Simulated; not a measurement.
# Straining MnAl

Theory: DFT PBEsol, scalar-relativistic, plane waves, PAW. Run with 420 eV cutoff, 14×14×14 k-mesh, Gaussian smearing of 0.10 eV, collinear spin.

Reference structure (relaxed):

```xyz
2
Lattice="2.9142 0.0000 0.0000 0.0000 2.9142 0.0000 0.0000 0.0000 2.9142" Properties=species:S:1:pos:R:3 pbc="T T T"
Mn    1.4571    1.4571    1.4571
Al    0.0000    0.0000    0.0000
```

Deformation: biaxial strain in the a-b plane, with the length and tilt of c and the atoms relaxed, all within the symmetry that the strain leaves. Energies are extrapolated to zero smearing.

```
strain (%)  ΔE (meV/atom) a (Å) b (Å) c (Å) moment (μB/cell)
      -2.0           -3.8  2.856  2.856  3.051              1.86
      -1.0           -0.9  2.885  2.885  2.988              1.86
      +0.0            0.0  2.914  2.914  2.914              1.87
      +1.0           -0.4  2.943  2.943  2.854              1.86
      +2.0            0.1  2.973  2.973  2.818              1.85
```

Does one stiffness describe the whole range?

No: the innermost pair of points gives (1/V) d²E/dε² = -175 GPa and a cubic fit over all points -109 GPa, so terms beyond the third order count over this range. The innermost energies differ by about a meV/atom, within the error of mesh and smearing, so the first value is uncertain.

Wall time of the runs with 2 atoms in the input, where recorded: PBEsol single point, 5.4 s; PBEsol cell relaxation (4 runs), 1.7 to 2.6 min each. They ran on one thread (processor not recorded). Each time covers all that its run computed. The program was a development build.
